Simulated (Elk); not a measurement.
# SrAlSi (P-6m2) in Elk: single point with PBE

Aim: the single point of SrAlSi with PBE.

Program: Elk 11.2.3 (patched build). These are calculated values, not measurements. Logs are shortened: lines on timing, memory, paths and dates and some standing lists are left out, and cuts for length are marked.

## Step 1: The structure

Symmetry: P-6m2, No. 187, hexagonal system. The conventional cell has a = 4.250 Å, b = 4.250 Å, c = 4.779 Å, α = 90.00°, β = 90.00°, γ = 120.00°. Around Sr (site symmetry -6m2) lie 6 Si at 3.43 Å and 6 Al at 3.43 Å. Around Si (site symmetry -6m2) lie 3 Al at 2.45 Å. Al (site symmetry -6m2) is surrounded by 3 Si at 2.45 Å.

Measurements of this composition are mostly on another form, of space group No. 191.

## Step 2: Single point, PBE

Input file elk.in:

```
tasks
  0

xctype
  20

rgkmax
  8.0

gmaxvr
  14.0

lmaxapw
  10

lmaxo
  10

nrmtscf
  1.5

nempty
  8

epspot
  1e-06

epsengy
  1e-05

maxscl
  120

stype
  3

swidth
  0.001837466

tforce
  .true.

sppath
  './'

avec
  8.03092070149 0.00000000000 0.00000000000
  -4.01546035075 6.95498134324 0.00000000000
  0.00000000000 0.00000000000 9.03193862382

atoms
  3
  'Sr.in'
  1
  0.0000000000 0.0000000000 0.0000000000   0.000 0.000 0.000
  'Si.in'
  1
  0.3333333333 0.6666666667 0.5000000000   0.000 0.000 0.000
  'Al.in'
  1
  0.6666666667 0.3333333333 0.5000000000   0.000 0.000 0.000

ngridk
  7 7 6
```

Input file Sr.in:

```
 'Sr'                                       : spsymb
 'strontium'                                : spname
  -38.0000                                  : spzn
   159721.4892                              : spmass
  0.324443E-06    2.5600    52.2837    600    : rminsp, rmt, rmaxsp, nrmt
  13                                        : nstsp
   1   0   1   2.00000  T                   : nsp, lsp, ksp, occsp, spcore
   2   0   1   2.00000  T
   2   1   1   2.00000  T
   2   1   2   4.00000  T
   3   0   1   2.00000  T
   3   1   1   2.00000  T
   3   1   2   4.00000  T
   3   2   2   4.00000  T
   3   2   3   6.00000  T
   4   0   1   2.00000  F
   4   1   1   2.00000  F
   4   1   2   4.00000  F
   5   0   1   2.00000  F
   1                                        : apword
    0.1500   0  F                           : apwe0, apwdm, apwve
   0                                        : nlx
  5    : nlorb
   0   2                                    : lorbl, lorbord
    0.1500   0  F                           : lorbe0, lorbdm, lorbve
    0.1500   1  F
   1   2                                    : lorbl, lorbord
    0.1500   0  F                           : lorbe0, lorbdm, lorbve
    0.1500   1  F
   0   2                                    : lorbl, lorbord
    0.1500   0  F                           : lorbe0, lorbdm, lorbve
   -1.5031   0  T
   1   2                                    : lorbl, lorbord
    0.1500   0  F                           : lorbe0, lorbdm, lorbve
   -0.8259   0  T
   2   2
    0.3000   0  F
    0.3000   1  F
```

Input file Si.in:

```
 'Si'                                       : spsymb
 'silicon'                                  : spname
  -14.0000                                  : spzn
   51196.73458                              : spmass
  0.534522E-06    2.1700    46.0261    400    : rminsp, rmt, rmaxsp, nrmt
   7                                        : nstsp
   1   0   1   2.00000  T                   : nsp, lsp, ksp, occsp, spcore
   2   0   1   2.00000  T
   2   1   1   2.00000  T
   2   1   2   4.00000  T
   3   0   1   2.00000  F
   3   1   1   1.00000  F
   3   1   2   1.00000  F
   1                                        : apword
    0.1500   0  F                           : apwe0, apwdm, apwve
   0                                        : nlx
  3    : nlorb
   0   2                                    : lorbl, lorbord
    0.1500   0  F                           : lorbe0, lorbdm, lorbve
    0.1500   1  F
   1   2                                    : lorbl, lorbord
    0.1500   0  F                           : lorbe0, lorbdm, lorbve
    0.1500   1  F
   2   2
    0.3000   0  F
    0.3000   1  F
```

Input file Al.in:

```
 'Al'                                       : spsymb
 'aluminium'                                : spname
  -13.0000                                  : spzn
   49184.33496                              : spmass
  0.554700E-06    2.1700    55.3437    400    : rminsp, rmt, rmaxsp, nrmt
   6                                        : nstsp
   1   0   1   2.00000  T                   : nsp, lsp, ksp, occsp, spcore
   2   0   1   2.00000  T
   2   1   1   2.00000  F
   2   1   2   4.00000  F
   3   0   1   2.00000  F
   3   1   1   1.00000  F
   1                                        : apword
    0.1500   0  F                           : apwe0, apwdm, apwve
   0                                        : nlx
  4    : nlorb
   0   2                                    : lorbl, lorbord
    0.1500   0  F                           : lorbe0, lorbdm, lorbve
    0.1500   1  F
   1   2                                    : lorbl, lorbord
    0.1500   0  F                           : lorbe0, lorbdm, lorbve
    0.1500   1  F
   1   2                                    : lorbl, lorbord
    0.1500   0  F                           : lorbe0, lorbdm, lorbve
   -2.5562   0  T
   2   2
    0.3000   0  F
    0.3000   1  F
```

Potentials or basis: APW+lo.

The run is started by

```bash
OMP_NUM_THREADS=4 elk
```

INFO.OUT:

```text
┌─────────────────────────┐
│ Elk code version 11.2.3 │
└─────────────────────────┘

All units are atomic (Hartree, Bohr, etc.)

┌─────────────────────────────────────────────────┐
│ Ground-state run starting from atomic densities │
└─────────────────────────────────────────────────┘

Lattice vectors :
   8.030920701       0.000000000       0.000000000
  -4.015460351       6.954981343       0.000000000
   0.000000000       0.000000000       9.031938624

Reciprocal lattice vectors :
  0.7823742184      0.4517039656      -0.000000000
   0.000000000      0.9034079313       0.000000000
   0.000000000      -0.000000000      0.6956629766

Unit cell volume      :    504.4780616
Brillouin zone volume :   0.4916967304

Muffin-tin inner radius fraction :   0.1000000000E-01

Nuclei treated as point charges

Species : 1 (Sr)
 parameters loaded from : Sr.in
 name : strontium
 nuclear charge    :   -38.00000000
 electronic charge :    38.00000000
 atomic mass :    159721.4892
 muffin-tin radius :    2.560000000
 number of radial points in muffin-tin :    897
 inner part over the whole radius :   0.9882712098E-02
 number on inner part of muffin-tin    :    643
 approximate nuclear radius :   0.8067967193E-04
 number of mesh points to nuclear radius :    327
 atomic positions (lattice), magnetic fields (Cartesian) :
  1 :   0.00000000  0.00000000  0.00000000    0.00000000  0.00000000  0.00000000

Species : 2 (Si)
 parameters loaded from : Si.in
 name : silicon
 nuclear charge    :   -14.00000000
 electronic charge :    14.00000000
 atomic mass :    51196.73458
 muffin-tin radius :    2.170000000
 number of radial points in muffin-tin :    597
 inner part over the whole radius :   0.9919693848E-02
 number on inner part of muffin-tin    :    421
 approximate nuclear radius :   0.5963282101E-04
 number of mesh points to nuclear radius :    196
 atomic positions (lattice), magnetic fields (Cartesian) :
  1 :   0.33333333  0.66666667  0.50000000    0.00000000  0.00000000  0.00000000

Species : 3 (Al)
 parameters loaded from : Al.in
 name : aluminium
 nuclear charge    :   -13.00000000
 electronic charge :    13.00000000
 atomic mass :    49184.33496
 muffin-tin radius :    2.170000000
 number of radial points in muffin-tin :    597
 inner part over the whole radius :   0.9769985266E-02
 number on inner part of muffin-tin    :    420
 approximate nuclear radius :   0.5839653600E-04
 number of mesh points to nuclear radius :    195
 atomic positions (lattice), magnetic fields (Cartesian) :
  1 :   0.66666667  0.33333333  0.50000000    0.00000000  0.00000000  0.00000000

Total number of atoms per unit cell :    3
Total muffin-tin volume :    155.8809769
 ratio of muffin-tin to unit cell volume :   0.3089945604

Spin treatment :
 spin-unpolarised

Number of Bravais lattice symmetries :   24
Number of crystal symmetries         :   12
Crystal has no inversion symmetry
Complex Hermitian eigensolver will be used

k-point grid :      7     7     6
k-point offset :    0.000000000       0.000000000       0.000000000
k-point set is reduced with full crystal symmetry group
Total number of k-points :       48

Muffin-tin radius times maximum |G+k| :    8.000000000
 using average radius
Maximum |G+k| for APW functions       :    3.478260870
Maximum (1/2)|G+k|²                   :    6.049149338
Maximum |G| for potential and density :    14.00000000
Constant for pseudocharge density :    9
 order of it for each species :   16  16  16
 order of it for pair densities of each species (exact exchange by exxq0 0: 20) :   16  11  11
Radial integration step length :    1

G-vector grid sizes :     36    36    42
Number of G-vectors :    23255

Maximum angular momentum used for
 APW functions            :   10
 outer part of muffin-tin :   10
 inner part of muffin-tin :    2

Total nuclear charge    :   -65.00000000
Total core charge       :    42.00000000
Total valence charge    :    23.00000000
Total excess charge     :    0.000000000
Total electronic charge :    65.00000000

Effective Wigner radius, rₛ :    1.228231146

Number of empty states         :     24
Total number of valence states :     36
Total number of core states    :     42

Third-order local-orbitals added for an l without core states : T
Total number of local-orbitals :     47

Exchange-correlation functional :     20     0     0
 Perdew-Burke-Ernzerhof, Phys. Rev. Lett. 77, 3865 (1996)
 gradient requirement :    1
 generalised gradient approximation (GGA)

Smearing type :    3
[... 16 lines left out ...]

Energies :
 Fermi                       :     0.13965171147698
 sum of occupied eigenvalues :     -2165.6655398005
 electron kinetic            :      3809.3952293825
 core electron kinetic       :      3695.3309378876
 Coulomb                     :     -7377.9359531742
 Coulomb potential           :     -5783.2030862691
 nuclear-nuclear             :     -424.36448416119
 electron-nuclear            :     -8130.4525639910
 Madelung                    :     -4486.3344100397
 xc potential                :     -191.85768291382
 exchange                    :     -141.84094293681
 correlation                 :     -2.9451556213682
 electron entropic           :    -0.34768367986696E-03
 total energy                :     -3713.3271700336
[... 9 lines left out ...]
Charges :
 core                        :    42.00000000
 valence                     :    23.00000000
 interstitial                :    5.659971621
 muffin-tins (core leakage)
  species : 1 (Sr)
   atom 1                    :    35.85644704     (  0.3583595535E-04)
  species : 2 (Si)
   atom 1                    :    12.28192452     (  0.1580152565E-02)
  species : 3 (Al)
   atom 1                    :    11.20165682     (  0.5687887372E-03)
 total in muffin-tins        :    59.34002838
 total calculated charge     :    64.99781463
 total charge                :    65.00000000
 error                       :   0.2185372835E-02

┌─────────────────┐
│ Loop number : 2 │
└─────────────────┘

Energies :
 Fermi                       :     0.14034507343998
 sum of occupied eigenvalues :     -2165.6275841325
 electron kinetic            :      3808.2397839053
 core electron kinetic       :      3694.4836153932
 Coulomb                     :     -7377.9306790032
 Coulomb potential           :     -5783.1886059881
 nuclear-nuclear             :     -424.36448416119
 electron-nuclear            :     -8130.4559483549
 Madelung                    :     -4486.3363760091
 xc potential                :     -190.67876204972
 exchange                    :     -141.84021273101
 correlation                 :     -2.9452254826067
 electron entropic           :    -0.34721453977421E-03
 total energy                :     -3714.4766805260
[... 9 lines left out ...]
Charges :
 core                        :    42.00000000
 valence                     :    23.00000000
 interstitial                :    5.661667164
 muffin-tins (core leakage)
  species : 1 (Sr)
   atom 1                    :    35.85788085     (  0.3582694772E-04)
  species : 2 (Si)
   atom 1                    :    12.27867055     (  0.1580591573E-02)
  species : 3 (Al)
   atom 1                    :    11.20178144     (  0.5686534398E-03)
 total in muffin-tins        :    59.33833284
 total calculated charge     :    64.99781433
 total charge                :    65.00000000
 error                       :   0.2185666381E-02

RMS change in Kohn-Sham potential (target) :   0.3768873839     (  0.1000000000E-05)
Absolute change in total energy (target)   :    1.149510492     (  0.1000000000E-04)

[... 13 loops left out; their totals and residuals stand in TOTENERGY.OUT and RMSDVS.OUT ...]

┌──────────────────┐
│ Loop number : 16 │
└──────────────────┘

Energies :
 Fermi                       :     0.21918937684436
 sum of occupied eigenvalues :     -2160.9406333318
 electron kinetic            :      3809.3647625825
 core electron kinetic       :      3694.7025148921
 Coulomb                     :     -7377.3678357917
 Coulomb potential           :     -5782.2212794076
 nuclear-nuclear             :     -424.36448416119
 electron-nuclear            :     -8130.2134180058
 Madelung                    :     -4486.2571960879
 xc potential                :     -188.08411650667
 exchange                    :     -141.80235302631
 correlation                 :     -2.9485368985954
 electron entropic           :    -0.28515278180961E-03
 total energy                :     -3712.7542482869
[... 9 lines left out ...]
Charges :
 core                        :    42.00000000
 valence                     :    23.00000000
 interstitial                :    5.725952672
 muffin-tins (core leakage)
  species : 1 (Sr)
   atom 1                    :    35.93259234     (  0.3551916806E-04)
  species : 2 (Si)
   atom 1                    :    12.13850218     (  0.1560696313E-02)
  species : 3 (Al)
   atom 1                    :    11.20295281     (  0.5537486372E-03)
 total in muffin-tins        :    59.27404733
 total calculated charge     :    64.99784960
 total charge                :    65.00000000
 error                       :   0.2150404045E-02

RMS change in Kohn-Sham potential (target) :   0.3169210243E-08 (  0.1000000000E-05)
Absolute change in total energy (target)   :   0.4104236723E-05 (  0.1000000000E-04)

Convergence targets achieved

┌──────────────────┐
│ Loop number : 17 │
└──────────────────┘

Energies :
 Fermi                       :     0.21918937833619
 sum of occupied eigenvalues :     -2160.9406332998
 electron kinetic            :      3809.3647626148
 core electron kinetic       :      3694.7025149147
 Coulomb                     :     -7377.3678358056
 Coulomb potential           :     -5782.2212793993
 nuclear-nuclear             :     -424.36448416119
 electron-nuclear            :     -8130.2134180325
 Madelung                    :     -4486.2571961060
 xc potential                :     -188.08411651535
 exchange                    :     -141.80235302736
 correlation                 :     -2.9485368985676
 electron entropic           :    -0.28515278547336E-03
 total energy                :     -3712.7542482695
[... 9 lines left out ...]
Charges :
 core                        :    42.00000000
 valence                     :    23.00000000
 interstitial                :    5.725952672
 muffin-tins (core leakage)
  species : 1 (Sr)
   atom 1                    :    35.93259234     (  0.3551917015E-04)
  species : 2 (Si)
   atom 1                    :    12.13850218     (  0.1560696309E-02)
  species : 3 (Al)
   atom 1                    :    11.20295281     (  0.5537486370E-03)
 total in muffin-tins        :    59.27404733
 total calculated charge     :    64.99784960
 total charge                :    65.00000000
 error                       :   0.2150404043E-02

┌──────────────────────────────┐
│ Self-consistent loop stopped │
└──────────────────────────────┘

Warning : core states of species 2 leak from the muffin-tin :   0.1560696309E-02

Warning : core states of species 3 leak from the muffin-tin :   0.5537486370E-03

Wrote STATE.OUT

Warning : forces can be off the total's slope at a low rgkmax or by a GGA

Forces :
 species :    1 (Sr)
  atom :    1
   Hellmann-Feynman          :    -0.00000000    0.00000000    0.00000000
   IBS                       :     0.00000000   -0.00000000    0.00000000
   total force               :     0.00000000   -0.00000000    0.00000000
   total magnitude           :     0.00000000
 species :    2 (Si)
  atom :    1
   Hellmann-Feynman          :     0.00000000   -0.00000000    0.00000000
   IBS                       :    -0.00000000    0.00000000    0.00000000
   total force               :    -0.00000000   -0.00000000    0.00000000
   total magnitude           :     0.00000000
 species :    3 (Al)
  atom :    1
   Hellmann-Feynman          :    -0.00000000   -0.00000000    0.00000000
   IBS                       :     0.00000000    0.00000000    0.00000000
   total force               :     0.00000000    0.00000000    0.00000000
   total magnitude           :     0.00000000
```

It took 40 s on 4 threads of Arm Neoverse V2, shared host; peak memory 0.22 GiB.

What came out:

| Property | Result |
| --- | --- |
| Free energy | -101029.1899 eV |
| Band gap on the k mesh | none (metal or under the smearing width) |
| Density of states at the Fermi level | 0.88 states/eV per cell |

Levels at points of the mesh, in eV from the Fermi level:
```tsv
k point	band 7	band 8	band 9	band 10	band 11	band 12	band 13	band 14	band 15	band 16
(0.00, 0.00, 0.00)	-17.29	-9.72	-1.76	-1.33	-1.33	-0.38	0.89	2.43	2.43	4.23
(0.00, 0.00, 0.50)	-17.29	-9.16	-4.17	-1.00	-1.00	1.29	1.29	1.43	2.57	2.57
```

Caveat: some core charge leaks from the spheres.

## Step 3: The reference run

An earlier run on the cell as given: functional PBE; potentials or basis APW+lo converged; rgkmax 10; k mesh 7 × 7 × 6; occupations fermi-dirac, width 0.05 eV; no spin polarisation.

* Band gap on the k mesh: none (metal or under the smearing width)
* Density of states at the Fermi level: 0.88 states/eV per cell
